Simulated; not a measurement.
Al5C3N: what a change does to the field gradients

Base: a structure deposited in the COD, its atoms then relaxed with PBE in this cell.

```yaml
crystal:
  lattice:
    - [3.28100, 0.00000, 0.00000]
    - [-1.64050, 2.84143, 0.00000]
    - [0.00000, 0.00000, 21.67000]
  atoms:
    - { symbol: Al, position: [0.00000, 0.00000, 0.15907] }
    - { symbol: Al, position: [0.00000, 0.00000, 0.65907] }
    - { symbol: Al, position: [0.33333, 0.66667, 0.26257] }
    - { symbol: Al, position: [0.66667, 0.33333, 0.76257] }
    - { symbol: Al, position: [0.33333, 0.66667, 0.04461] }
    - { symbol: Al, position: [0.66667, 0.33333, 0.54461] }
    - { symbol: Al, position: [0.00000, 0.00000, 0.34758] }
    - { symbol: Al, position: [0.00000, 0.00000, 0.84758] }
    - { symbol: Al, position: [0.33333, 0.66667, 0.45283] }
    - { symbol: Al, position: [0.66667, 0.33333, 0.95283] }
    - { symbol: C, position: [0.00000, 0.00000, 0.00199] }
    - { symbol: C, position: [0.00000, 0.00000, 0.50199] }
    - { symbol: C, position: [0.00000, 0.00000, 0.24889] }
    - { symbol: C, position: [0.00000, 0.00000, 0.74889] }
    - { symbol: C, position: [0.33333, 0.66667, 0.36573] }
    - { symbol: C, position: [0.66667, 0.33333, 0.86573] }
    - { symbol: N, position: [0.33333, 0.66667, 0.12973] }
    - { symbol: N, position: [0.66667, 0.33333, 0.62973] }
```

Atom numbers follow the list; atoms alike are taken as one site, whose name carries the number of the first.

The numbers come from a DFT calculation (PBE, plane waves and PAW, scalar-relativistic, 420 eV cutoff, Γ-centred 10×10×2 k-points, Fermi–Dirac smearing 0.02 eV).

Gradients in 10²¹ V/m², for some of the sites:

```json
{"site": "Al1", "atoms": "1", "V_zz base": "-2.17", "η base": "0.00", "V_zz variant": "-2.15", "η variant": "0.00"}
{"site": "Al2", "atoms": "2", "V_zz base": "-2.17", "η base": "0.00", "V_zz variant": "-2.13", "η variant": "0.01"}
{"site": "Al3", "atoms": "3", "V_zz base": "6.43", "η base": "0.00", "V_zz variant": "6.45", "η variant": "0.00"}
{"site": "Al4", "atoms": "4", "V_zz base": "6.43", "η base": "0.00", "V_zz variant": "6.45", "η variant": "0.00"}
{"site": "Al5", "atoms": "5", "V_zz base": "-3.33", "η base": "0.00", "V_zz variant": "-3.30", "η variant": "0.00"}
{"site": "Al6", "atoms": "6", "V_zz base": "-3.33", "η base": "0.00", "V_zz variant": "-2.74", "η variant": "0.21"}
{"site": "Al7", "atoms": "7", "V_zz base": "4.19", "η base": "0.00", "V_zz variant": "4.15", "η variant": "0.00"}
{"site": "Al8", "atoms": "8", "V_zz base": "4.19", "η base": "0.00", "V_zz variant": "4.16", "η variant": "0.00"}
{"site": "Al9", "atoms": "9", "V_zz base": "-4.66", "η base": "0.00", "V_zz variant": "-4.66", "η variant": "0.01"}
{"site": "C12", "atoms": "12", "V_zz base": "-0.43", "η base": "0.00", "V_zz variant": "-0.66", "η variant": "0.01"}
{"site": "C15", "atoms": "15", "V_zz base": "1.46", "η base": "0.00", "V_zz variant": "1.45", "η variant": "0.00"}
{"site": "C16", "atoms": "16", "V_zz base": "1.46", "η base": "0.00", "V_zz variant": "1.46", "η variant": "0.00"}
{"site": "N17", "atoms": "17", "V_zz base": "-0.88", "η base": "0.00", "V_zz variant": "-0.89", "η variant": "0.00"}
{"site": "N18", "atoms": "18", "V_zz base": "-0.88", "η base": "0.00", "V_zz variant": "-0.44", "η variant": "0.03"}
```

(1) Which change was made?
A. equal xy, yz and zx engineering shear strains of -1 %, ions relaxed
B. volume scaled by 0.96, ions relaxed
C. volume scaled by 1.02, ions relaxed
D. atom 6 (Al) moved by 0.05 Å along (-0.012, 0.024, -0.042) Å

Answers

(1) D. It leaves 18 symmetry-distinct sites where the base has 9; another option leaves as many, so the size and sign of the changes have to decide. The largest change of V_zz is on Al6, from -3.33 to -2.74. In per cent, |V_zz| changes by -18 to 0 on Al, 0 on C, -50 to +1 on N (all sites that start above 0.5). Where |V_zz| stays above 0.1, η moves most on Al6, from 0.00 to 0.21. The table leaves out 4 of the 18 sites, with |V_zz| up to 4.67; their tensors move by 0.02 at most along any direction. The statements above cover all sites.

For the base: With a gap of 0.8 eV on this mesh, small gradients can still move by 0.1 × 10²¹ V/m² or more as the k-mesh gets denser.
For the variant: With a gap of 0.6 eV on this mesh, small gradients can still move by 0.1 × 10²¹ V/m² or more as the k-mesh gets denser. The atoms aren't relaxed after the move (largest force 1.2 eV/Å).

Time and hardware: 5 timed runs behind this (inputs of 18 atoms) took 44 s to 4.2 min of wall time each (median 74 s), on one thread of Intel Xeon Platinum 8488C (Sapphire Rapids). Launch command: `dft run input.yaml --threads 1 --pin off --max-ram 3072MiB --backend cpu --events-out ev --progress --plain --runs-dir out`. The hosts were shared, and the program was a development build.
